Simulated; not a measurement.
# Zone-centre phonons of TaRu: input and output

Computed with an electronic-structure code, DFT r2SCAN, scalar-relativistic, plane waves, PAW.

Launched with:
```bash
dft run input.yaml --threads 1 --pin off --max-ram 3072MiB --backend cpu --events-out ev --progress --plain --runs-dir out
```

Input (bare energies are in eV):
```yaml
crystal:
  lattice:
    - [3.0472163357, 0.0, 0.0]
    - [0.0, 3.0472163357, 0.0]
    - [0.0, 0.0, 3.3892139134]
  atoms:
    - { symbol: Ta, position: [0.5, 0.5, 0.5] }
    - { symbol: Ru, position: [0.0, 0.0, 0.0] }
basis:
  ecutwfc: 500
kpoints:
  mp_grid: { grid: [14, 14, 12] }
hamiltonian:
  xc: r2scan
scf:
  occupations: { method: fermi_dirac, width: 0.15 }
output:
  eigenvalues: true
phonons:
  method: dfpt
  eigenvectors: true
```

The end of the output:
```
--- Phonons (Γ-DFPT): 4 representative perturbations + reference, on 688 of 2352 k-points (Σ response iterations 28) ---
  k mesh reduced under 2 symmetry operations, with k and −k counted as one. Each operation leaves every solved perturbation unchanged. A smaller set is not considered because the functional reads the kinetic-energy density
  ASR residual: 2.423e-3 → 0.000e0 eV/Å²; symmetrization residual: 1.154e-4 eV/Å²
  ASR residual per site (eV/Å²): 1.28e-3 2.42e-3
  Γ frequencies (cm⁻¹): 0.00 0.00 0.00 150.14 152.49 152.49
  non-analytic LO–TO correction: not included (Born effective charges unavailable; polar crystals: no LO–TO splitting at Γ)
```

The run took 6.2 min on 1 thread of Intel(R) Xeon(R) 6975P-C (Granite Rapids), with other jobs on the host, peak memory 1.7 GiB.

In a metal, frequencies and elastic constants depend on the k mesh and the smearing, soft modes and shear constants most. Spin–orbit coupling is left out, which can shift energies with elements as heavy as these.